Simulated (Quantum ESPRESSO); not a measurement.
SbAs under changes of volume

One of the cells (26.599 Å³/atom); the others are scaled copies at fixed shape and fractional positions:

```
Sb As
1.0
     2.03271    1.17359    3.71659
    -2.03271    1.17359    3.71659
     0.00000   -2.34718    3.71659
Sb As
1 1
Direct
  0.77090 0.77090 0.77090
  0.22910 0.22910 0.22910
```

The cell is a database's computed one.

```yaml
Program: Quantum ESPRESSO 7.5
Functional: PBE
Potentials_or_basis: SSSP 1.3 efficiency PBE
Cutoff: 748 eV
Density_cutoff: 5987 eV
k_mesh: 8 × 8 × 8
Occupations: fermi-dirac, width 0.05 eV
Spin: no spin polarisation
```

```tsv
volume (Å³/atom)	energy over the lowest point (meV/atom)	pressure (GPa)	largest force (eV/Å)
25.003	35.41	5.7	0.591
25.535	19.19	4.0	0.441
26.067	?	?	?
26.599	1.98	1.2	0.175
27.131	0.00	0.0	0.056
27.663	1.86	-1.1	0.054
28.194	7.18	-2.1	0.156
```

Task: What does the run at 26.067 Å³/atom give?

Result: Energy over the lowest point 8.22 meV/atom; pressure 2.5 GPa; largest force 0.302 eV/Å.

Worked out: A Birch-Murnaghan fit of order 3 (a polynomial in V^(-2/3)) to the other rows has its minimum at 27.13 Å³/atom with B0 = V·E''(V) = 59 GPa and B' = 4.3 at fixed shape and positions, which overstates the stiffness. It gives 8.22 meV/atom at 26.067 Å³/atom, against the run's 8.22, and -dE/dV = 2.6 GPa, against 2.5.

Energies are extrapolated to zero smearing.

Time and hardware: 7 timed runs behind this (PBE single point; inputs of 2 atoms) needed 36 to 39 s of wall time each (median 37 s), on one thread of Arm Neoverse V2. Launch command: `OMP_NUM_THREADS=1 pw.x -in pw.in > pw.out`. The hosts were shared, so the times are rough.
